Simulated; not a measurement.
Input and command of a calculation (plane waves; scalar-relativistic PAW potentials unless the input names others):

```yaml
crystal:
  lattice:
    - [5.20732441, 0.0, 0.0]
    - [0.0, 5.20732441, 0.0]
    - [0.0, 0.0, 5.20732441]
  atoms:
    - { symbol: Al, position: [0.0, 0.0, 0.0] }
    - { symbol: Al, position: [0.5, 0.5, 0.5] }
    - { symbol: Nb, position: [0.25, 0.0, 0.5] }
    - { symbol: Nb, position: [0.75, 0.0, 0.5] }
    - { symbol: Nb, position: [0.0, 0.5, 0.25] }
    - { symbol: Nb, position: [0.0, 0.5, 0.75] }
    - { symbol: Nb, position: [0.5, 0.75, 0.0] }
    - { symbol: Nb, position: [0.5, 0.25, 0.0] }
basis:
  ecutwfc: 420
kpoints:
  mp_grid: { grid: [8, 8, 8] }
hamiltonian:
  xc: pbe
scf:
  occupations: { method: gaussian, width: 0.1 }
  max_iter: 50
output:
  forces: true
  eigenvalues: true
  stress: true
relax:
  adjacent_minimum: "off"
  f_tol: 0.01
  max_steps: 80
  cell: { stress_tol: 0.05 }
magnetization:
  spin_polarized: true
  initial_magnetization: 7
```

```bash
dft run input.yaml --threads 1 --pin off --max-ram 2560MiB --backend cpu --events-out ev --progress --plain --runs-dir out
```

Abridged log:
```
Basis set: ecut = 420 eV, 2777 PW (Γ), exchange–correlation on 72×72×72 points (8 copies of the dense FFT grid, shifted against one another)
Bands: 55, of which v1, the nominal top of the filled ones, is band 42 counted from 1 (41 counted from 0)
Symmetry: 48 space group operations
k-points: 35 of 512
SCF iter   1: F=—  HF=-28387.788928 eV  |F-HF|=—  |Δ(HF+E_count)|=         —  Δρ=3.71e-2 (↑3.71e-2 ↓3.28e-2) dr2=8.42e0  dr2_m=3.34e-2  M=7.000 μB ∫|m|=7.000 μB  β_m=0.30  ethr=3.10e-3  ⟨swp⟩=5.7  Hψ=14886  notcnv=0
Mixer restart at iter 1: flushing history
spin=Collinear: Kerker preconditioning applied to the charge; magnetization (m = ρ↑ − ρ↓) channel mixes plain (no charge-response kernel on spin).
SCF iter   2: F=—  HF=-28389.274935 eV  |F-HF|=—  |Δ(HF+E_count)|=         —  Δρ=3.42e-2 (↑3.42e-2 ↓2.30e-2) dr2=4.79e0  dr2_m=1.97e-1  M=4.175 μB ∫|m|=4.175 μB  β_m=0.30  ethr=3.10e-3  ⟨swp⟩=2.7  Hψ=6656  notcnv=0  defer=332
Mixer restart at iter 2: flushing history
SCF iter   3: F=—  HF=-28389.697091 eV  |F-HF|=—  |Δ(HF+E_count)|=   4.22e-1  Δρ=2.55e-2 (↑2.55e-2 ↓1.78e-2) dr2=2.56e0  dr2_m=1.18e-1  M=3.909 μB ∫|m|=3.909 μB  β_m=0.65  ethr=3.10e-3  ⟨swp⟩=2.2  Hψ=4740  notcnv=0  defer=332
SCF iter   4: F=—  HF=-28390.038367 eV  |F-HF|=—  |Δ(HF+E_count)|=   3.41e-1  Δρ=5.14e-3 (↑4.49e-3 ↓5.14e-3) dr2=2.93e-2  dr2_m=1.77e-2  M=2.545 μB ∫|m|=2.545 μB  β_m=0.82  ethr=3.05e-3  ⟨swp⟩=3.2  Hψ=7636  notcnv=0  defer=376
SCF iter   5: F=—  HF=-28390.202648 eV  |F-HF|=—  |Δ(HF+E_count)|=         —  Δρ=5.15e-3 (↑5.15e-3 ↓4.91e-3) dr2=4.01e-3  dr2_m=3.15e-2  M=1.229 μB ∫|m|=1.234 μB  β_m=0.82  ethr=3.49e-5  ⟨swp⟩=2.2  Hψ=6428  notcnv=0  defer=330
Mixer restart at iter 5: flushing history
SCF iter   6: F=—  HF=-28390.216797 eV  |F-HF|=—  |Δ(HF+E_count)|=   1.41e-2  Δρ=2.85e-3 (↑2.85e-3 ↓2.74e-3) dr2=1.06e-3  dr2_m=9.80e-3  M=0.802 μB ∫|m|=0.806 μB  β_m=0.91  ethr=4.78e-6  ⟨swp⟩=2.0  Hψ=5681  notcnv=0  defer=330
SCF iter   7: F=—  HF=-28390.227254 eV  |F-HF|=—  |Δ(HF+E_count)|=   1.05e-2  Δρ=5.88e-4 (↑5.20e-4 ↓5.88e-4) dr2=2.61e-5  dr2_m=3.86e-4  M=0.204 μB ∫|m|=0.205 μB  β_m=0.96  ethr=1.26e-6  ⟨swp⟩=2.0  Hψ=6903  notcnv=0  defer=332
SCF iter   8: F=—  HF=-28390.228126 eV  |F-HF|=—  |Δ(HF+E_count)|=   8.72e-4  Δρ=1.48e-4 (↑9.94e-5 ↓1.48e-4) dr2=1.51e-5  dr2_m=1.64e-5  M=0.041 μB ∫|m|=0.041 μB  β_m=0.98  ethr=3.11e-8  ⟨swp⟩=3.0  Hψ=8177  notcnv=0  defer=332
   ...
SCF iter   7: F=—  HF=-28390.231129 eV  |F-HF|=—  |Δ(HF+E_count)|=   3.66e-7  Δρ=2.05e-6 (↑1.71e-6 ↓2.05e-6) dr2=1.80e-9  dr2_m=4.30e-9  M=-0.001 μB ∫|m|=0.001 μB  β_m=0.99  ethr=1.62e-11  ⟨swp⟩=2.0  Hψ=6911  notcnv=0
SCF iter   8: F=—  HF=-28390.231129 eV  |F-HF|=—  |Δ(HF+E_count)|=   1.84e-8  Δρ=1.88e-7 (↑1.58e-7 ↓1.88e-7) dr2=4.74e-11  dr2_m=3.12e-11  M= 0.000 μB ∫|m|=0.000 μB  β_m=0.99  ethr=2.14e-12  ⟨swp⟩=2.2  Hψ=6924  notcnv=0
SCF iter   9: F=-28390.231129 eV  HF=-28390.231129 eV  |F-HF|=1.46e-11  |Δ(HF+E_count)|=  2.47e-10  Δρ=2.67e-8 (↑2.67e-8 ↓2.08e-8) dr2=1.82e-13  dr2_m=6.79e-13  M= 0.000 μB ∫|m|=0.000 μB  ethr=1.00e-12  ⟨swp⟩=2.6  Hψ=12252  notcnv=0
the starting moments were not kept: the SCF closed with an absolute magnetisation of 4.8e-6 μB, where they sum to 7 μB in size (8 sites). That is at most 0.1 of that sum. Measured as dr2_m measures the in/out step, that magnetisation stands 9.4e-13 eV from none, at or under the dr2_threshold of 8.0e-11 eV: it is no larger than a step whose dr2_m would equal this threshold.
SCF 3 converged in 9 iterations: F = -28390.231129 eV  dr2 = 1.82e-13
relax step   3: F+E_penalty+E_count = -28390.23112948 eV  Δ(F+E_penalty+E_count) = -3.003e-3 eV  max|allowed force component| = 4.810e-17 eV/Å  Δτ_max = 0.0000 Å  P = -0.021 GPa  Ω = 140.329 Å³  energy of the carried Pulay correction = +2.104e-4 eV  (9 SCF iters, accepted)
Initial wavefunctions: pseudopotential atomic-orbital guess (no wavefunctions were taken with the density)
SCF iter   1: F=—  HF=-28390.230907 eV  |F-HF|=—  |Δ(HF+E_count)|=         —  Δρ=5.10e-6 (↑5.10e-6 ↓5.10e-6) dr2=2.04e-8  dr2_m=8.73e-13  M= 0.000 μB ∫|m|=0.000 μB  β_m=0.65  ethr=4.80e-9  ⟨swp⟩=4.3  Hψ=26846  notcnv=0
spin=Collinear: Kerker preconditioning applied to the charge; magnetization (m = ρ↑ − ρ↓) channel mixes plain (no charge-response kernel on spin).
SCF iter   2: F=—  HF=-28390.230912 eV  |F-HF|=—  |Δ(HF+E_count)|=   4.70e-6  Δρ=1.89e-6 (↑1.89e-6 ↓1.89e-6) dr2=2.49e-9  dr2_m=2.85e-13  M= 0.000 μB ∫|m|=0.000 μB  β_m=0.62  ethr=2.43e-11  ⟨swp⟩=2.9  Hψ=7454  notcnv=0
SCF iter   3: F=—  HF=-28390.230912 eV  |F-HF|=—  |Δ(HF+E_count)|=   1.36e-8  Δρ=2.82e-7 (↑2.82e-7 ↓2.82e-7) dr2=1.29e-10  dr2_m=8.22e-14  M= 0.000 μB ∫|m|=0.000 μB  β_m=0.76  ethr=2.96e-12  ⟨swp⟩=3.0  Hψ=7475  notcnv=0
SCF iter   4: F=—  HF=-28390.230912 eV  |F-HF|=—  |Δ(HF+E_count)|=  1.60e-10  Δρ=2.22e-8 (↑2.22e-8 ↓1.98e-8) dr2=1.63e-12  dr2_m=2.65e-14  M= 0.000 μB ∫|m|=0.000 μB  β_m=0.88  ethr=1.00e-12  ⟨swp⟩=1.0  Hψ=3850  notcnv=0
SCF iter   5: F=-28390.230912 eV  HF=-28390.230912 eV  |F-HF|=7.28e-12  |Δ(HF+E_count)|=  1.46e-11  Δρ=1.12e-8 (↑1.12e-8 ↓1.05e-8) dr2=8.63e-13  dr2_m=5.25e-15  M= 0.000 μB ∫|m|=0.000 μB  ethr=1.00e-12  ⟨swp⟩=2.3  Hψ=9405  notcnv=0
the starting moments were not kept: the SCF closed with an absolute magnetisation of 1.0e-6 μB, where they sum to 7 μB in size (8 sites). That is at most 0.1 of that sum. Measured as dr2_m measures the in/out step, that magnetisation stands 3.0e-14 eV from none, at or under the dr2_threshold of 8.0e-11 eV: it is no larger than a step whose dr2_m would equal this threshold.
SCF 4 converged in 5 iterations: F = -28390.230912 eV  dr2 = 8.63e-13
SCF converged after 5 iterations
Magnetization:  0.0000 μB (42.0000 up, 42.0000 down)
Absolute magnetization: 0.0000 μB (∫|ρ↑−ρ↓|, with the PAW one-centre terms)
Spin contamination: 0.0000 ħ² per cell (⟨S²⟩ above its minimum at these occupations)
Per-site moments (μB) at R_I (Å): [(-1.01637877e-8, 1.19829669), (-1.01637878e-8, 1.19829669), (-9.09060107e-8, 1.07178914), (-9.09060108e-8, 1.07178914), (-9.09060107e-8, 1.07178914), (-9.09060107e-8, 1.07178914), (-9.09060104e-8, 1.07178914), (-9.09060106e-8, 1.07178914)]
Free energy (F): -28390.230912 eV
Harris-Foulkes:  -28390.230912 eV  (|F-HF|=7.28e-12)
Internal energy: -28390.164965 eV  (E = F + TS)
E sigma→0 (E₀):  -28390.197938 eV
Entropy (-TS):   -0.065947 eV (-8.243 meV/atom)
Fermi energy:    15.444278 eV
--- Forces (eV/Å), atoms counted from 1 ---
  atom   1  Al     0.00000000     0.00000000     0.00000000
  atom   2  Al     0.00000000     0.00000000     0.00000000
  atom   3  Nb     0.00000000     0.00000000     0.00000000
  atom   4  Nb     0.00000000     0.00000000     0.00000000
  atom   5  Nb     0.00000000     0.00000000     0.00000000
  atom   6  Nb     0.00000000     0.00000000     0.00000000
  atom   7  Nb     0.00000000     0.00000000     0.00000000
  atom   8  Nb     0.00000000     0.00000000     0.00000000
--- Stress (GPa, compression-positive) ---
       -0.021422       0.000000       0.000000
        0.000000      -0.021422       0.000000
        0.000000       0.000000      -0.021422
  P = ⅓ Tr σ = -0.0214 GPa (-0.214 kbar)
--- Relaxed structure (3 steps of the walk, 2 accepted, 1 SCFs on fresh bases) ---
  F+E_penalty+E_count = -28390.23091165 eV   max|allowed force component| = 3.824e-17 eV/Å   (the final SCF, on the basis selected at the relaxed cell)
  cell:  # Å, volume = 140.3286 Å³
    - [5.19655345, 0.0, 0.0]
    - [0.0, 5.19655345, 0.0]
    - [0.0, 0.0, 5.19655345]
  atoms:
    - { symbol: Al, position: [0.0, 0.0, 0.0] }
    - { symbol: Al, position: [0.5, 0.5, 0.5] }
    - { symbol: Nb, position: [0.25, 0.0, 0.5] }
    - { symbol: Nb, position: [0.75, 0.0, 0.5] }
    - { symbol: Nb, position: [0.0, 0.5, 0.25] }
    - { symbol: Nb, position: [0.0, 0.5, 0.75] }
    - { symbol: Nb, position: [0.5, 0.75, 0.0] }
    - { symbol: Nb, position: [0.5, 0.25, 0.0] }
```

Apart from outputs and empty bands, the input differs from a reference run on usual settings in magnetization: not typed → {"spin_polarized": true, "initial_magnetization": 7}; scf.max_iter: not typed → 50. The reference, at the same start, ended its own course with a relaxed volume of 17.54 Å³/atom, pressure -0.02 GPa, largest force 0.000 eV/Å, no gap on the mesh. This run converged in 34 SCF iterations over all its steps (reference: 27) with an energy at zero smearing within 0.01 meV/atom of the reference's, a relaxed volume of 17.54 Å³/atom, pressure -0.02 GPa, largest force 0.000 eV/Å, no gap on the mesh.

It took 3.1 min on 1 thread of Arm Neoverse V1, on a shared host, peak memory 0.65 GiB.